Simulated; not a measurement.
# GdSe: pressure against volume

An exercise on one series of results from a longer session: the logs are not shown, and one member is left open.

Computed with an electronic-structure code (DFT PBE, scalar-relativistic, unless a step's input says otherwise).

## The system as given

Symmetry: Fm-3m, No. 225, cubic system. Conventional cell: a = 5.771 Å, b = 5.771 Å, c = 5.771 Å, α = 90.00°, β = 90.00°, γ = 90.00°. Gd (site symmetry m-3m) has 6 Se at 2.89 Å as nearest neighbours. Se (site symmetry m-3m) is surrounded by 6 Gd at 2.89 Å.

Coordinates:

```cif
data_structure
_symmetry_space_group_name_H-M 'Fm-3m'
_symmetry_Int_Tables_number 225
_cell_length_a 5.7710
_cell_length_b 5.7710
_cell_length_c 5.7710
_cell_angle_alpha 90.000
_cell_angle_beta 90.000
_cell_angle_gamma 90.000
_cell_volume 192.20
loop_
_atom_site_label
_atom_site_type_symbol
_atom_site_symmetry_multiplicity
_atom_site_Wyckoff_symbol
_atom_site_fract_x
_atom_site_fract_y
_atom_site_fract_z
_atom_site_occupancy
Gd1 Gd 4 a 0.00000 0.00000 0.00000 1
Se1 Se 4 b 0.50000 0.00000 0.00000 1
```

The file gives the conventional cell by its symmetry; the runs use the cell typed in the input.

The cell is a deposited one (Crystallography Open Database entry 9008640); the temperature and pressure of the measurement aren't taken into account, and nothing was relaxed.

Atoms are numbered in the order of the input: Gd1, Se2.

The first run:

input.yaml

```yaml
crystal:
  lattice:
    - [0.0, 2.8465019762, 2.8465019762]
    - [2.8465019762, 0.0, 2.8465019762]
    - [2.8465019762, 2.8465019762, 0.0]
  atoms:
    - { symbol: Gd, position: [0.0, 0.0, 0.0], spin: 7.0 }
    - { symbol: Se, position: [0.5, 0.5, 0.5] }
magnetization:
  spin_polarized: true
kpoints:
  mp_grid: { grid: [11, 11, 11] }
scf:
  occupations: { method: fermi_dirac, width: 0.03 }
hamiltonian:
  xc: pbe
  pseudopotentials: { kind: all_electron, lapw: { basis_error: 0.00025 } }
output:
  forces: true
  stress: true
  eigenvalues: true
```

Among the steps run: Volume × 0.96, LAPW; Volume × 0.96, PAW; Volume × 0.96, crystal datasets; Volume × 0.98, LAPW; Volume × 0.98, PAW; Volume × 1.02, LAPW; Volume × 1.02, PAW; Volume × 1.04, LAPW; Volume × 1.04, PAW; Volume × 1.04, crystal datasets.

One table of the session follows, with a row left open; its other results are not shown here.

It belongs to the step «Fits». 

```
          method  volume (Å³/atom)  pressure (GPa)  moment Gd1 (μB)
            LAPW            23.064            7.00             6.78
            LAPW            23.544            5.05             6.78
            LAPW            24.025            3.30             6.78
            LAPW            24.505            1.73             6.78
            LAPW            24.986            0.32             6.77
             PAW            23.064            6.99             6.75
             PAW            23.544            5.04             6.75
             PAW            24.025               ?                ?
             PAW            24.505            1.71             6.74
             PAW            24.986            0.30             6.74
crystal datasets            23.064            7.00             6.74
crystal datasets            24.025            3.30             6.74
crystal datasets            24.986            0.32             6.74
```

Q: Estimate the row for PAW, 24.025 from the others.

**Answer.** pressure (GPa): 3.29; moment Gd1 (μB): 6.74. In the column «pressure (GPa)» it lies between LAPW, 24.505 (1.73) and LAPW, 24.025 (3.30).

To keep in mind: No U acts on the open f shell, so these are results of the method and may differ from the real material's. Other magnetic orders may lie lower; this is the state that the run reached. Warnings in the runs' records: gradients without spin orbit, crystal datasets made.

Run times: 13 timed runs behind this (inputs of 2 atoms) took 26 s to 3.5 min of wall time each (median 54 s), on one thread (processor not recorded). The program was a development build.
